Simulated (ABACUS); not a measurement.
# CSO under changes of volume

One of the cells (26.051 Å³/atom); the others are scaled copies at fixed shape and fractional positions:

```xyz
3
Lattice="2.6007 -3.6279 0.0000 2.6007 3.6279 0.0000 -0.9310 0.0000 4.1416" Properties=species:S:1:pos:R:3 pbc="T T T"
S     0.6916    0.0000    4.1354
O     3.6703    0.0000    1.8075
C     2.7876    0.0000    1.0286
```

The cell comes from a database or a generator and needn't be the stable form of this composition.

```yaml
Program: ABACUS 3.10.1
Functional: r2SCAN
Potentials_or_basis: SG15 ONCV 1.2 PBE
Cutoff: 1320 eV
Density_cutoff: 5279 eV
Basis: plane waves
k_mesh: 4 × 4 × 4
Occupations: fermi-dirac, width 0.05 eV
Spin: no spin polarisation
```

```tsv
volume (Å³/atom)	energy over the lowest point (meV/atom)	pressure (GPa)	gap on the mesh (eV)	largest force (eV/Å)
24.488	5.80	2.3	5.58	1.656
25.009	0.58	0.8	5.52	1.283
25.530	0.00	-0.5	5.46	1.499
26.051	4.07	-1.8	5.41	1.855
26.572	?	?	?	?
27.093	22.48	-3.9	5.29	3.213
27.614	36.53	-4.8	5.24	3.825
```

Problem. What does the run at 26.572 Å³/atom give?

Solution. Energy over the lowest point 11.56 meV/atom; pressure -2.9 GPa; gap on the mesh 5.35 eV; largest force 2.558 eV/Å.

Worked out: A Birch-Murnaghan fit of order 3 (a polynomial in V^(-2/3)) to the other rows has its minimum at 25.32 Å³/atom with B0 = V·E''(V) = 67 GPa and B' = 4.8 at fixed shape and positions, which overstates the stiffness. It gives 11.57 meV/atom at 26.572 Å³/atom, against the run's 11.56, and -dE/dV = -2.9 GPa, against -2.9. A straight line through the other rows of the gap, of slope -2.84 eV per unit of ln V, gives 5.35 eV, against the run's 5.35.

Energies are extrapolated to zero smearing.

Caveats: the potentials were made for another functional, which shifts forces and pressure.

A mesh can miss the band edges.

Timing: 7 timed runs behind this (r2SCAN equation of state; inputs of 3 atoms) took 30 to 34 s of wall time each (median 32 s), on 4 MPI ranks of Intel Xeon 6975P-C (Granite Rapids). The hosts were shared with other jobs.
